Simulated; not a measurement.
AgO:

```
Ag O
1.0
     5.85170    0.00000    0.00000
     0.00000    3.46740    0.00000
    -1.66388    0.00000    5.22528
Ag O
4 4
Cartesian
  2.9259 1.7337 0.0000
  2.0939 0.0000 2.6126
  -0.8319 1.7337 2.6126
  0.0000 0.0000 0.0000
  0.5298 0.5305 3.7554
  2.8260 2.2642 4.0825
  3.6580 2.9369 1.4699
  1.3618 1.2032 1.1428
```

| Property | Result |
| --- | --- |
| Program | unnamed code |
| Task | single point |
| Functional | PBEsol |
| Potentials or basis | built-in PAW |
| Cutoff | 420 eV (not typed: the program's choice for these potentials) |
| k mesh | 5 × 8 × 5 |
| Occupations | fermi-dirac, width 0.05 eV |
| Spin | no spin polarisation |

On this cell: pressure -0.9 GPa; largest force 0.433 eV/Å; band gap on the k mesh none (metal or under the smearing width).

The same run follows on a disturbed copy (atoms moved at random, drawn with an rms of 0.05 Å):

```
CELL_PARAMETERS angstrom
5.85170 0.00000 0.00000
0.00000 3.46740 0.00000
-1.66388 0.00000 5.22528
ATOMIC_POSITIONS crystal
Ag 0.49607 0.48434 0.00299
Ag 0.49716 0.00138 0.49455
Ag 0.00007 0.51052 0.49506
Ag 0.99652 0.02845 0.00545
O 0.29807 0.17435 0.72145
O 0.70458 0.66151 0.78836
O 0.71303 0.84155 0.28078
O 0.28548 0.34361 0.21211
```

What changes?

The energy (extrapolated to zero smearing) moves by +13.4 meV/atom; pressure 0.1 GPa; largest force 1.859 eV/Å; band gap on the k mesh none (metal or under the smearing width).

Forces on the atoms (eV/Å):
```
Ag   1.255  1.350  0.242
Ag   0.148 -0.114  0.615
Ag   0.232 -0.186  0.344
Ag  -0.706 -0.597 -0.527
O   -0.697 -0.431 -0.928
O    0.245  0.341 -0.117
O   -0.532 -0.297 -0.208
O    0.056 -0.066  0.579
```

Stress tensor (GPa, compression positive):
```
-0.13  0.92 -1.00
 0.92 -0.09  1.20
-1.00  1.20  0.65
```

Caveats: the PAW data sets come from PBE, with cores solved anew for the run's functional, which leaves a small shift of forces and pressure.

Of two timed runs behind this (PBEsol single point; inputs of 8 atoms), the shorter took 5.8 s of wall time and the longer 15 s, on 4 threads of Arm Neoverse V2. Launch command: `dft run input.yaml --threads 4 --pin off --max-ram 11264MiB --backend cpu --events-out ev --progress --plain --runs-dir out`. The hosts were shared, so the times are rough. The program was a development build.
